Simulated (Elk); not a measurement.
**GaAs under changes of volume**

One of the cells (23.041 Å³/atom); the others are scaled copies at fixed shape and fractional positions:

```xyz
2
Lattice="0.0000 2.8456 2.8456 2.8456 0.0000 2.8456 2.8456 2.8456 0.0000" Properties=species:S:1:pos:R:3 pbc="T T T"
As    4.2684    4.2684    4.2684
Ga    0.0000    0.0000    0.0000
```

```yaml
Program: Elk 11.2.3 (patched build)
Functional: PBE
Potentials_or_basis: APW+lo converged
rgkmax: 10
k_mesh: 8 × 8 × 8
Occupations: fermi-dirac, width 0.05 eV
Spin: no spin polarisation
```

| volume (Å³/atom) | energy over the lowest point (meV/atom) | gap on the mesh (eV) |
| --- | --- | --- |
| 21.234 | 59.82 | 0.99 |
| 21.686 | 38.25 | 0.83 |
| 22.138 | 21.97 | 0.67 |
| 23.041 | 3.32 | 0.37 |
| 23.493 | 0.00 | 0.23 |
| 23.945 | ? | ? |

What does the run at 23.945 Å³/atom give?

Energy over the lowest point 0.09 meV/atom; gap on the mesh 0.09 eV.

Worked out: A Birch-Murnaghan fit of order 3 (a polynomial in V^(-2/3)) to the other rows has its minimum at 23.69 Å³/atom, just outside them, with B0 = V·E''(V) = 62 GPa and B' = 4.4. It gives 0.18 meV/atom at 23.945 Å³/atom, against the run's 0.09.

Energies are extrapolated to zero smearing.

Caveats: some core charge leaks from the spheres.

Spin-orbit coupling on As, Ga is left out.

Timing: 6 timed runs behind this (PBE equation of state; inputs of 2 atoms) took 81 to 98 s of wall time each (median 88 s), on 4 threads of Arm Neoverse V1. Launch command: `OMP_NUM_THREADS=4 elk`. The hosts were shared, so the times are rough.
